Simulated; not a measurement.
## ¹³⁵Ba NMR of the central transition in BaPbO3

Cell: an entry of the Crystallography Open Database (COD) whose atoms were relaxed with PBE, the cell held.

```cif
data_BaPbO3
_symmetry_space_group_name_H-M 'Imma'
_symmetry_Int_Tables_number 74
_cell_length_a 6.0070
_cell_length_b 8.4760
_cell_length_c 6.0630
_cell_angle_alpha 90.000
_cell_angle_beta 90.000
_cell_angle_gamma 90.000
loop_
_atom_site_label
_atom_site_type_symbol
_atom_site_symmetry_multiplicity
_atom_site_Wyckoff_symbol
_atom_site_fract_x
_atom_site_fract_y
_atom_site_fract_z
Ba Ba 4 e 0.5000 0.7500 0.4938
Pb Pb 4 b 0.0000 0.0000 0.5000
O5 O 8 g 0.2500 0.9574 0.2500
O9 O 4 e 0.0000 0.2500 0.4253
```

One atom of each set is listed; the run and its k-mesh use a cell of 10 atoms with edges of 6.01, 6.01, 6.01 Å.

Method: Kohn–Sham DFT, PBE, plane waves and PAW, scalar-relativistic, 420 eV cutoff, Γ-centred 7×7×7 k-points, Fermi–Dirac smearing 0.02 eV.

¹³⁵Ba has I = 3/2 and Q = 153.0 mb (Pyykkö 2018); at 16.4 T its Larmor frequency is ν₀ = 69.8 MHz (from the bare nuclear moment; shielding lowers the observed one by a per cent or two). Only the quadrupole interaction is simulated: positions count from each site's isotropic chemical shift, and shift anisotropy, dipolar and J coupling are left out.

Simulated pattern of one Ba site (static powder, Gaussian broadening 80 kHz):

(offset (kHz), height): (-1389.6, 0), (-1334.4, 1), (-1279.2, 12), (-1224.0, 31), (-1168.8, 36), (-1113.6, 38), (-1058.4, 39), (-1003.2, 40), (-948.0, 41), (-892.8, 43), (-837.6, 44), (-782.4, 46), (-727.2, 48), (-672.0, 50), (-616.8, 53), (-561.6, 56), (-506.4, 60), (-451.2, 65), (-396.0, 71), (-340.8, 83), (-285.6, 98), (-230.5, 94), (-175.3, 82), (-120.1, 78), (-64.9, 76), (-9.7, 76), (45.5, 75), (100.7, 72), (155.9, 81), (211.1, 100), (266.3, 79), (321.5, 49), (376.7, 41), (431.9, 38), (487.1, 35), (542.3, 33), (597.5, 28), (652.7, 11), (707.9, 1), (763.1, 0)

(1) Which |C_Q| and η does the pattern imply?

Answers

(1) The pattern spans 1903 kHz before broadening and its centre of gravity is at -263 kHz, which fixes P_Q; the places of the horns and steps fix η. That gives P_Q = 27.1 MHz, |C_Q| = 25.4 MHz and η = 0.65. The sign of C_Q can't be read from the pattern.

At Ba V_zz points along its shortest bond, to O (within 1°).

With ν_Q/ν₀ up to 0.18, terms beyond second order are no longer negligible.

At this cell the PBE pressure is 7 GPa, so with PBE the cell would grow if it were relaxed. Without spin–orbit coupling (the program notes it for Ba) the gradients can shift by some per cent, and by up to a factor of two, as the program warns. With a gap of 0.3 eV on this mesh, the gradients can still move by some per cent as the k-mesh gets denser.

The run behind this (10 atoms in its input) took 16 s (wall time) on 4 threads of Intel Xeon 6975P-C (Granite Rapids). Command: `dft run input.yaml --threads 4 --pin off --max-ram 10240MiB --backend cpu --events-out ev --progress --plain --runs-dir out`. The host was shared, so the time is rough. The program was a development build.
